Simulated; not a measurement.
## YSi₂Os₂: do energies and stresses tell the same story?

Method: DFT r2SCAN, scalar-relativistic, plane waves, PAW.

Cutoff 500 eV; k points 12×12×12 on the computed 5-atom cell (Γ-centred); Gaussian smearing, width 0.10 eV; no spin polarisation.

Relaxed cell: I4/mmm, a = 4.165 Å, b = 4.165 Å, c = 9.616 Å, α = 90.00°, β = 90.00°, γ = 90.00°, 5 atoms in the primitive cell. Whether it is the stable form of this composition wasn't checked.

Energies at zero smearing and pressures from the stress tensor, at volumes with shape and atoms relaxed:
```
V (Å³/atom) E − E(first) (meV/atom) P (GPa)
     14.683                     0.00    30.85
     15.183                   -80.77    21.05
     15.684                  -133.30    12.76
     16.184                  -161.98     5.79
     16.685                  -170.71     0.00
     17.185                  -162.95    -4.78
     17.686                  -141.77    -8.66
     18.353                   -97.10   -12.65
```

**Question.** Check P = −dE/dV between neighbouring volumes, and get the bulk modulus from the pressures alone.

**Answer.** With 1 eV/Å³ = 160.2 GPa:
```csv
middle V (Å³/atom),−ΔE/ΔV (GPa),mean P (GPa)
14.933,25.852,25.947
15.433,16.814,16.905
15.934,9.180,9.276
16.435,2.794,2.897
16.935,-2.482,-2.391
17.436,-6.780,-6.722
18.020,-10.724,-10.654
```

The two differ by 0.10 GPa at most. The mean of two end pressures misses the average over a step by about ΔV² P″/12, up to 0.13 GPa here; with that taken off 0.04 GPa remains. The stress is the derivative of the free energy, not of the energy at zero smearing, and with free energies 0.01 GPa remains. Around V = 16.685 Å³/atom, the two neighbours give B = −V ΔP/ΔV = 16.685 × 10.57 / 1.001 = 176.2 GPa, against B0 = 173.3 GPa from the Birch–Murnaghan fit of the energies.

Spin–orbit coupling is left out, which can shift energies with elements as heavy as these.

Wall-clock times with 5 atoms in the input, where recorded: r2SCAN fixed-volume relaxation (7 runs), 3.2 to 3.8 min each; r2SCAN single point, 3.9 min; r2SCAN cell relaxation, 4 min. They ran on one thread of Arm Neoverse V1. Launch command: `dft run input.yaml --threads 1 --pin off --max-ram 2560MiB --backend cpu --events-out ev --progress --plain --runs-dir out`. This isn't a like-for-like benchmark. The hosts were shared with other jobs. The program was a development build.
